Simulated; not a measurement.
**BeSe under changes of volume**

One of the cells (16.290 Å³/atom); the others are scaled copies at fixed shape and fractional positions:

```xyz
2
Lattice="0.0000 2.5350 2.5350 2.5350 0.0000 2.5350 2.5350 2.5350 0.0000" Properties=species:S:1:pos:R:3 pbc="T T T"
Se    3.8025    3.8025    3.8025
Be    0.0000    0.0000    0.0000
```

| Quantity | Value |
| --- | --- |
| Program | unnamed code |
| Functional | PBEsol |
| Potentials or basis | all-electron LAPW, scalar-relativistic |
| Cutoff | 258 eV (chosen from the basis error) |
| Basis error allowed | 0.001 eV/atom |
| k mesh | 9 × 9 × 9 |
| Occupations | fermi-dirac, width 0.05 eV |
| Spin | no spin polarisation |

| volume (Å³/atom) | energy over the lowest point (meV/atom) | pressure (GPa) | gap on the mesh (eV) |
| --- | --- | --- | --- |
| 15.313 | ? | ? | ? |
| 15.639 | 24.69 | 6.9 | 2.38 |
| 15.965 | 12.80 | 4.8 | 2.43 |
| 16.290 | 4.95 | 2.9 | 2.47 |
| 16.616 | 0.80 | 1.2 | 2.52 |
| 16.942 | 0.00 | -0.4 | 2.56 |
| 17.268 | 2.26 | -1.8 | 2.60 |

Question: What does the run at 15.313 Å³/atom give?

Answer: Energy over the lowest point 41.06 meV/atom; pressure 9.2 GPa; gap on the mesh 2.33 eV.

Worked out: A Birch-Murnaghan fit of order 3 (a polynomial in V^(-2/3)) to the other rows has its minimum at 16.86 Å³/atom with B0 = V·E''(V) = 80 GPa and B' = 3.8. It gives 41.05 meV/atom at 15.313 Å³/atom, against the run's 41.06, and -dE/dV = 9.2 GPa, against 9.2. A straight line through the other rows of the gap, of slope 2.22 eV per unit of ln V, extrapolates to 2.34 eV, against the run's 2.33.

Energies are extrapolated to zero smearing.

Caveats: an odd mesh through Γ misses points on the zone boundary, where band edges often lie. Spin-orbit coupling on Se is left out.

Timing: 7 timed runs behind this (PBEsol single point; inputs of 2 atoms) needed 7.6 to 8.2 s of wall time each (median 7.9 s), on one thread of Arm Neoverse V1. Launch command: `dft run input.yaml --threads 1 --pin off --max-ram 3072MiB --backend cpu --events-out ev --progress --plain --runs-dir out`. The hosts were shared, and the program was a development build.
